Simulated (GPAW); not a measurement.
Set up this calculation in GPAW 26.7.0, as an ASE script.

```yaml
Task: relaxation of cell and atoms
Functional: PBE
Potentials_or_basis: GPAW PAW data sets (gpaw-data 1.2.1)
Cutoff: 600 eV
Basis: pw
k_mesh: 6 × 6 × 4
Occupations: fermi-dirac, width 0.05 eV
Spin: no spin polarisation
Maxiter: 150
Optimizer: LBFGS
Fmax: 0.02 eV/Å
Max_steps: 60
Convergence: density=1e-06 energy=1e-06 eigenstates=1e-10
```

The structure of Te2Pt (Moncheite) lies in Te2Pt.cif:

```cif
data_Te2Pt
_cell_length_a 4.01000000
_cell_length_b 4.01000000
_cell_length_c 5.20100000
_cell_angle_alpha 90.00000000
_cell_angle_beta 90.00000000
_cell_angle_gamma 120.00000000
_space_group_name_H-M_alt 'P1'
_space_group_name_Hall 'P 1'
_space_group_IT_number 1
loop_
_space_group_symop_operation_xyz
'x,y,z'
loop_
_atom_site_label
_atom_site_type_symbol
_atom_site_symmetry_multiplicity
_atom_site_Wyckoff_symbol
_atom_site_fract_x
_atom_site_fract_y
_atom_site_fract_z
_atom_site_occupancy
Pt1 Pt 1 a 0.0000000000 0.0000000000 0.0000000000 1
Te1 Te 1 a 0.6666666667 0.3333333333 0.7500000000 1
Te2 Te 1 a 0.3333333333 0.6666666667 0.2500000000 1
```

One way to write it, as run:

run.py

```python
from ase.filters import FrechetCellFilter
from ase.io import read, write
from ase.optimize import LBFGS
from gpaw import GPAW, PW

atoms = read('Te2Pt.cif')

calc = GPAW(mode=PW(600),
            xc='PBE',
            kpts={'size': (6, 6, 4), 'gamma': True},
            occupations={'name': 'fermi-dirac', 'width': 0.05},
            nbands=26,
            convergence={'density': 1e-06, 'energy': 1e-06, 'eigenstates': 1e-10},
            maxiter=150,
            txt='gpaw.txt')
atoms.calc = calc
opt = LBFGS(FrechetCellFilter(atoms), trajectory='relax.traj', logfile='-')
done = opt.run(fmax=0.02, steps=60)
calc.write('gs.gpw')
write('result.traj', atoms)
print('Converged:', done)
print('Cell:', atoms.cell.cellpar().round(4))
print('Volume:', round(atoms.get_volume(), 4))
print(atoms.get_scaled_positions().round(5))
```

Potentials or basis: GPAW PAW data sets (gpaw-data 1.2.1), pw.

Command:

```console
$ OMP_NUM_THREADS=1 python run.py
```

It gave:

```yaml
Relaxed_volume: 25.77 Å³/atom
Relaxed_cell: a = 4.078 Å, b = 4.078 Å, c = 5.367 Å, α = 90.00°, β = 90.00°, γ = 120.00°
Space_group_after_relaxing_to_0.05_Å: P-3m1 (No. 164)
Energy_gained_by_relaxing: 43.2 meV/atom
Ionic_steps: 13
Pressure_after_relaxing: 0.1 GPa
Largest_force_after_relaxing: 0.008 eV/Å
Band_gap_on_the_k_mesh: none (metal or under the smearing width)
```

Caveat: the real-space grid changes only in steps as the cell moves.

Wall time 6.9 min on 1 thread of Arm Neoverse V1, on a shared host, peak memory 0.3 GiB.
